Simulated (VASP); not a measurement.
## LiBr: single point with HSE06

LiBr:

```
CELL_PARAMETERS angstrom
0.00000 2.75065 2.75065
2.75065 0.00000 2.75065
2.75065 2.75065 0.00000
ATOMIC_POSITIONS crystal
Br 0.50000 0.50000 0.50000
Li 0.00000 0.00000 0.00000
```

```
Program                            : VASP 6.6.1
Task                               : single point
Functional                         : HSE06
Potentials or basis                : VASP PAW PBE potentials, release 64 (Br, Li_sv)
Cutoff                             : 520 eV
k mesh                             : 6 × 6 × 6
Occupations                        : gaussian, width 0.02 eV
Spin                               : spin-orbit coupling, no magnetisation
Ladder                             : free
Grid for exact exchange (PRECFOCK) : Fast
Screening parameter                : 0.2 1/A
Further INCAR settings             : ALGO = Normal; EDIFF = 1e-06
```

```
Valence electrons inside the program's atomic spheres : Br 4.95; Li 2.04
```

It took 4.4 min on 4 MPI ranks on AMD EPYC 9R45 (Zen 5) (shared host), peak memory 0.34 GiB a rank.
